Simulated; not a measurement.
Runs of the program on MoS2. The cell holds a slab with vacuum, 3 atoms: a = 3.184 Å, b = 3.184 Å, c = 17.335 Å, α = 90.00°, β = 90.00°, γ = 120.00°.

| task | level | cell | cutoff (eV) | basis error allowed | gap on the mesh (eV) | V0 of scaled cells (Å³/atom) | B0 (GPa) | largest force (eV/Å) |
| --- | --- | --- | --- | --- | --- | --- | --- | --- |
| equation of state | LDA | as given | - | 0.002 eV/atom | - | (a) | 57 | - |
| single point | PBEsol | as given | 262 | 0.001 eV/atom | 1.73 | - | - | 0.15 |
| equation of state | PBEsol | as given | - | 0.001 eV/atom | - | 49.63 | 55 | - |
| equation of state | r2SCAN | as given | - | 0.002 eV/atom | - | 50.76 | (b) | - |
| single point | PBEsol | atoms moved at random, drawn with an rms of 0.05 Å | 270 | 0.001 eV/atom | 1.72 | - | - | 0.88 |

Alike in all rows: potentials or basis all-electron LAPW, scalar-relativistic; no spin polarisation; k mesh 10 × 10 × 2; smearing fermi-dirac 0.05 eV.

Question: Estimate the missing entries.

Answer: (a) 48.83; (b) 53.

Caveats: the cell was scaled at fixed shape and fractional positions, which overstates the stiffness of a crystal with free parameters, most of all of layers and chains (some runs).

A k mesh can miss the band edges, and the runs leave out spin-orbit coupling on Mo.

Wall time of the runs with 3 atoms in the input: PBEsol single point (2 runs), 28 s to 1.8 min each; PBEsol equation of state, 3.3 min; LDA equation of state, 5 min; r2SCAN equation of state, 6.4 min. They ran on 2 threads of AMD EPYC 7R43 (Zen 3) or Arm Neoverse V2. This isn't a like-for-like benchmark. The hosts were shared with other jobs. The program was a development build.
